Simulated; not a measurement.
MgS (Niningerite): the effect of functional

The system is MgS (Niningerite).

```
S Mg
1.0
     0.00000    2.60165    2.60165
     2.60165    0.00000    2.60165
     2.60165    2.60165    0.00000
S Mg
1 1
Direct
  0.50000 0.50000 0.50000
  0.00000 0.00000 0.00000
```

Alike in all runs:

* Program: an electronic-structure code
* Task: band structure
* Potentials or basis: all-electron LAPW, scalar-relativistic
* Cutoff: 184 eV (chosen from the basis error)
* Basis error allowed: 0.001 eV/atom
* k mesh: 9 × 9 × 9
* Occupations: fermi-dirac, width 0.05 eV
* Spin: no spin polarisation

```tsv
functional	gap on the mesh (eV)	pressure (GPa)
PBE	2.92	1.2
LDA	?	?
PBEsol	2.83	-1.0
r2SCAN	3.59	0.0
```

**Question.** What does the run with functional LDA give?

**Answer.** gap on the mesh 2.69 eV; pressure -3.3 GPa.

Caveats: the mesh misses the band edges, which the band path finds closer together.

Time and hardware: 4 timed runs behind this (inputs of 2 atoms) needed 4.2 to 6.2 s of wall time each, on one thread of AMD EPYC 7R43 (Zen 3). The hosts were shared with other jobs. The program was a development build.
